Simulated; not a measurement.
## CSO: what symmetry allows forces and stress to be

```
C S O
1.0
     2.55523   -3.61730   -0.02601
     2.55523    3.61730   -0.02601
    -0.95612    0.00000    4.08065
C S O
1 1 1
Direct
  0.56577 0.56577 0.24407
  0.32164 0.32164 0.00913
  0.78840 0.78840 0.43007
```

These are results of DFT PBE, scalar-relativistic, plane waves, PAW, not measurements.

Plane waves to 420 eV, a k mesh through Γ of 6×6×6 on the computed 3-atom cell and Gaussian smearing (0.02 eV); no spin polarisation.

This distorted cell has space group Cm, with 2 operations.

Q: Without a calculation: in which directions can each atom feel a force?

A: A force must be left unchanged by every operation that keeps its atom in place, so it lies in the space that those operations leave fixed. Atoms that the group maps onto each other feel forces of one size.
```
atom site symmetry operations at the site equivalent to atom allowed force (Cartesian)
  C1              m                       2                   1  in the plane normal to (0.00, 1.00, 0.00)
  S2              m                       2                   2  in the plane normal to (0.00, 1.00, 0.00)
  O3              m                       2                   3  in the plane normal to (0.00, 1.00, 0.00)
```

That leaves 6 independent force components of 9, tied by 2 conditions that the forces sum to zero, so 4 remain. A relaxation in this cell that keeps the symmetry moves the atoms in these directions alone.

Q: And the stress tensor?

A: It must be invariant under the point group, which leaves 4 independent components: yz, xy vanish.

Q: Do the computed values obey this?

A: Yes. Forces (eV/Å):
```
C1  11.745  0.000  9.738
S2  -9.546  0.000 -8.436
O3  -2.199  0.000 -1.301
```

Stress (GPa, compression positive, xx yy zz yz xz xy): 16.77 0.03 15.33 0.00 15.77 0.00. The program imposes the same operations on density, forces and stress, so this confirms the analysis and is no independent test of the calculation.

The cell holds molecules, and where no dispersion correction was added their binding is poorly described.

Timing: the PBE single point behind this (3 atoms in its input) took 4 s of wall time on one thread (processor not recorded). The command was `dft run input.yaml --threads 1 --pin off --max-ram 1331MiB --backend cpu --events-out ev --progress --plain --runs-dir out`. The program was a development build.
